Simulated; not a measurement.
One structure, 3 elements: BaZn, BaCd, BaHg

Plane-wave DFT with scalar-relativistic PAW potentials, cutoff 500 eV, Γ-centred meshes chosen by cell and gap, Gaussian smearing with energies taken to zero width. Every cell was relaxed (cell and atoms) in a run of its own, within the symmetry of its start. Functional: r2SCAN.

All members share space group Pm-3m and the same sites; only the element on one set of sites changes (Zn, Cd, Hg). Members needn't be the stable form of their composition. Energies over the elements, where given, are against the elements' standard states in the same functional (H₂, N₂, O₂ and halogens uncorrected, Hg as a solid). The first member:

Space group Pm-3m (No. 221). a = 4.079 Å, b = 4.079 Å, c = 4.079 Å, α = 90.00°, β = 90.00°, γ = 90.00°
| atom | site | symmetry | x | y | z |
| --- | --- | --- | --- | --- | --- |
| Ba | 1a | m-3m | 0.0000 | 0.0000 | 0.0000 |
| Zn | 1b | m-3m | 0.5000 | 0.5000 | 0.5000 |

```tsv
compound	V (Å³/atom)	a (Å)	energy over elements (eV/atom)
BaZn	33.92	4.079	-0.159
BaHg	36.13	4.165	-0.595
```

Task: Predict the member with Cd.

Result: V (Å³/atom) 38.13, a (Å) 4.241, energy over elements (eV/atom) -0.346. Interpolating linearly in period between Zn and Hg would give 35.03 Å³/atom (8.1 % too small), with -0.377 eV/atom over the elements. Over the whole series the volume has no steady trend down the group (least for Zn); all are metallic on the mesh; binding against the elements strengthens. Hg is no larger than Cd here (36.13 against 38.13 Å³/atom), as one expects from the lanthanide contraction and relativistic shrinking of 6s.

Spin-orbit coupling is left out, which matters for the bands of heavy elements.

Run times: 7 timed runs behind this took 8.2 to 51 s of wall time each (median 21 s), on one thread of Intel Xeon 6975P-C (Granite Rapids), where recorded. Some hosts were shared, and the program was a development build.
